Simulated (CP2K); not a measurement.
Al2O3:

```xyz
10
Lattice="2.8843 0.0000 0.0000 0.0000 4.9958 0.0000 0.0000 0.0000 9.3368" Properties=species:S:1:pos:R:3 pbc="T T T"
Al    0.1138    0.3679    1.9548
Al    1.4295    2.4570    1.3388
Al    2.8717    4.9549    7.8747
Al    1.4295    2.4570    7.8747
O     2.8717    1.6244    2.0141
O     1.4295    4.1223    2.0141
O     1.4295    0.7918    9.2752
O     2.8717    3.2897    9.2752
O     2.8717    1.6244    7.1994
O     1.4295    4.1223    7.1994
```

The cell comes from a database or a generator and needn't be the stable form of this composition.

The cell isn't the ideal one: atom 1 moved 0.75 Å.

Base run:

* Program: CP2K 2026.2
* Functional: PBE
* Potentials or basis: POTENTIAL_UZH Al GTH-PBE-q3, O GTH-PBE-q6; DZVP-MOLOPT-PBE-GTH basis
* Density cutoff: 11565 eV
* k mesh: 7 × 4 × 3
* Occupations: fermi-dirac, width 0.05 eV
* Spin: no spin polarisation

Its results: band gap on the k mesh 2.07 eV, direct; pressure 16.0 GPa; largest force 42.215 eV/Å.

Problem. The run is repeated on the same cell with these changes: functional from PBE to PBEsol. What comes out?

Solution. Band gap on the k mesh 2.06 eV, direct; pressure 15.2 GPa; largest force 42.521 eV/Å.

PBEsol binds more tightly than PBE, so the same cell stands under less pressure.

Caveats: an odd mesh through Γ misses points on the zone boundary, where band edges often lie; the basis of atomic orbitals isn't converged, which shifts pressures, moduli and gaps; forces of over 1 eV/Å show positions far from the minimum, so gaps and moduli don't describe the material at rest (some runs); the potentials were made for another functional, which shifts forces and pressure (some runs).

Cost: of two timed runs behind this (inputs of 10 atoms), the shorter took 89 s of wall time and the longer 92 s, on one thread of Arm Neoverse V2. Launch command: `OMP_NUM_THREADS=1 cp2k.psmp -i al2o3_charges.inp -o al2o3_charges.out`. The hosts were shared, so the times are rough.
